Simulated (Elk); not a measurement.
Fe: cell moment and interstitial charge against volume per atom

Results calculated with Elk 11.2.3 patched, not measured. All-electron APW+lo DFT of a crystal at fixed atoms; charges and moments inside the muffin-tin spheres and between them, moments signed along the start.

Cell of the first row (space group Fmmm, No. 69):
```
cell vectors (Å)
   0.0000     1.9021     1.9250
   1.4679     0.0000     1.9250
   1.4679     1.9021     0.0000
atoms (fractions of the cell vectors)
Fe  0.00000  0.00000  0.00000
```

Settings of every row: method all-electron APW+lo; functional PBE; relativity scalar; k mesh 14x14x14; filling fermi-dirac; smearing width 0.0272 eV; radius times cutoff 8; density cutoff 16 1/bohr; wave l max 10; potential l max 7; inner l max 3; radial mesh scale 2; empty states per atom 8; radial step 4; loop limit 120; seed field 0.5 atomic units; point nuclei yes; added local orbitals none.

Atom:
| element | start moment (sign of the seed field) | sphere radius (Å) |
| --- | --- | --- |
| Fe | 1 | 1.1271 |

Limits: a known weakness of the program can leave such a cell on a higher state; few empty states for spin; the cell comes from a prototype or a list of computed structures and needn't be the stable phase; with one magnetic atom in the cell only parallel moments are possible.

| row | volume per atom (Å³) | cell moment (bohr magneton) | interstitial charge (electrons) | interstitial moment (bohr magneton) |
| --- | --- | --- | --- | --- |
| 1 | 10.749 | 2.121 | 1.4672 | -0.029 |
| 2 | 10.863 | 2.126 | 1.4819 | -0.031 |
| 3 | 10.978 | 2.133 | 1.4960 | -0.032 |
| 4 | 11.207 | 2.156 | 1.5229 | -0.035 |
| 5 | 11.321 | 2.17 | 1.5356 | -0.036 |
| 6 | 11.435 | 2.186 | 1.5479 | -0.037 |
| 7 | 11.55 | 2.203 | 1.5597 | -0.038 |
| 8 | 11.664 | ? | ? | ? |
| 9 | 11.893 | 2.265 | 1.5922 | -0.04 |
| 10 | 12.007 | 2.294 | 1.6021 | -0.039 |
| 11 | 12.121 | 2.327 | 1.6115 | -0.038 |

Question: what cell moment and interstitial charge should row 8 give?

Worked fit of cell moment. Take t = volume per atom − 11, in Å³. The shown rows have t = -0.251, -0.137, -0.022, 0.207, 0.321, 0.435, 0.55, 0.893, 1.007, 1.121. Least squares give cell moment = 2.1356 + 0.07813 × t + 0.07997 × t² bohr magneton; a straight line predicts inner rows, each left out in turn, worse (root mean square 0.013 against 0.0022 bohr magneton). The rows lie off it by 0.000, 0.000, -0.001, 0.001, 0.001, 0.001, 0.000, -0.004, -0.001, 0.003. The withheld row has t = 0.664, so the fit gives 2.1356 + 0.07813 × (0.664) + 0.07997 × (0.664)² = 2.223 bohr magneton.

The calculation gave 2.222 bohr magneton. The fit lies 0.001 bohr magneton (0.49 % of the column's range) above it, one unit of the last digit.

Worked fit of interstitial charge. Take t = volume per atom − 11, in Å³. The shown rows have t = -0.251, -0.137, -0.022, 0.207, 0.321, 0.435, 0.55, 0.893, 1.007, 1.121. Least squares give interstitial charge = 1.4987 + 0.120812 × t − 0.018011 × t² electrons; a straight line predicts inner rows, each left out in turn, worse (root mean square 0.0031 against 5.8e-05 electrons). The rows lie off it by 0.0000, 0.0001, 0.0000, 0.0000, 0.0000, 0.0001, 0.0000, 0.0000, 0.0000, 0.0000. The withheld row has t = 0.664, so the fit gives 1.4987 + 0.120812 × (0.664) − 0.018011 × (0.664)² = 1.5710 electrons.

The calculation gave 1.5711 electrons. The fit lies 0.0001 electrons (0.069 % of the column's range) below it, one unit of the last digit.

The other values of row 8: interstitial moment -0.039 bohr magneton.

Run times: 11 timed runs behind this needed 3.2 to 5.8 min of wall time each (median 5.2 min), on one thread of Arm Neoverse N1 or Arm Neoverse V1. Launch command: `OMP_NUM_THREADS=1 elk`. The hosts were shared with other jobs.
